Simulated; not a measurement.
**TlNiF3: magnetic order and moments**

One table from this session's results is given with a row withheld; the runs are named, their logs left out.

Computed with an electronic-structure code (DFT PBE, scalar-relativistic, plane waves, PAW, unless a step's input says otherwise).

## The starting structure

It takes space group Pm-3m (No. 221, cubic). The conventional cell has a = 4.087 Å, b = 4.087 Å, c = 4.087 Å, α = 90.00°, β = 90.00°, γ = 90.00°. Tl (site symmetry m-3m) is surrounded by 12 F at 2.89 Å. Ni (site symmetry m-3m) has 6 F at 2.04 Å as nearest neighbours. F (site symmetry 4/mmm) has 2 Ni at 2.04 Å and 4 Tl at 2.89 Å as nearest neighbours.

As a file:

```cif
data_structure
_symmetry_space_group_name_H-M 'P 1'
_symmetry_Int_Tables_number 1
_cell_length_a 4.0874
_cell_length_b 4.0874
_cell_length_c 4.0874
_cell_angle_alpha 90.000
_cell_angle_beta 90.000
_cell_angle_gamma 90.000
_cell_volume 68.29
loop_
_atom_site_label
_atom_site_type_symbol
_atom_site_fract_x
_atom_site_fract_y
_atom_site_fract_z
_atom_site_occupancy
Tl1 Tl 0.50000 0.50000 0.50000 1
Ni1 Ni 0.00000 0.00000 0.00000 1
F1 F 0.50000 0.00000 0.00000 1
F2 F 0.00000 0.50000 0.00000 1
F3 F 0.00000 0.00000 0.50000 1
```

The structure comes from the Materials Project (structure only); it is used as listed.

The first run:

File input.yaml:

```yaml
crystal:
  lattice:
    - [4.0873575233, 0.0, 0.0]
    - [0.0, 4.0873575233, 0.0]
    - [0.0, 0.0, 4.0873575233]
  atoms:
    - { symbol: Tl, position: [0.5, 0.5, 0.5] }
    - { symbol: Ni, position: [0.0, 0.0, 0.0], spin: 2.0 }
    - { symbol: F, position: [0.5, 0.0, 0.0] }
    - { symbol: F, position: [0.0, 0.5, 0.0] }
    - { symbol: F, position: [0.0, 0.0, 0.5] }
basis:
  ecutwfc: 420
kpoints:
  mp_grid: { grid: [4, 4, 4] }
hamiltonian:
  xc: pbe
scf:
  occupations: { method: gaussian, width: 0.1 }
output:
  forces: true
  stress: true
  eigenvalues: true
  populations: true
magnetization:
  spin_polarized: true
```

The run is started by

```
$ dft run input.yaml --threads 1 --pin off --max-ram 2560MiB --backend cpu --events-out ev --progress --plain --runs-dir out
```

Among the steps run: Probe: one point at the start; Base run on a denser mesh; Magnetic start: no spin polarisation; Start: ferromagnetic; Start: large parallel starting moments; Start: antiferromagnetic, doubled cell, propagation vector (0, 0, 1/2); Magnetic start: antiferromagnetic, doubled cell, propagation vector (0, 1/2, 1/2); Magnetic start: antiferromagnetic, doubled cell, propagation vector (1/2, 1/2, 1/2); Magnetic start: small parallel starting moments.

One table of the session follows, with a row left open; its other results are not shown here.

It belongs to the step «Which state is lowest». 

```
                                                              start  energy above the lowest (meV/atom)  gap on the mesh (eV)  pressure (GPa)
antiferromagnetic, doubled cell, propagation vector (1/2, 1/2, 1/2)                                0.00                  1.30             3.4
  antiferromagnetic, doubled cell, propagation vector (0, 1/2, 1/2)                                10.7                  0.96             3.7
    antiferromagnetic, doubled cell, propagation vector (0, 0, 1/2)                                   ?                     ?               ?
                                                      ferromagnetic                                35.7                  0.68             4.5
                                    large parallel starting moments                                35.7                  0.68             4.5
                                    small parallel starting moments                                35.7                  0.68             4.5
                                                            no spin                                 135                 metal             1.8
```

Estimate the missing values for antiferromagnetic, doubled cell, propagation vector (0, 0, 1/2).

**Answer.** energy above the lowest (meV/atom): 22.6; gap on the mesh (eV): 0.77; pressure (GPa): 4.1. In the column «energy above the lowest (meV/atom)» it lies between antiferromagnetic, doubled cell, propagation vector (0, 1/2, 1/2) (10.7) and ferromagnetic (35.7).

Caveats from the session: Only these starts were tried, so a lower state is not ruled out. Warnings in the runs' records: given moment on shells.

Timing: 9 of the runs behind this (PBE single point; inputs of 5 to 10 atoms) took 4.4 to 63 s of wall time each (median 16 s), on one thread of Arm Neoverse V1. The hosts were shared, so the times are rough. The program was a development build.
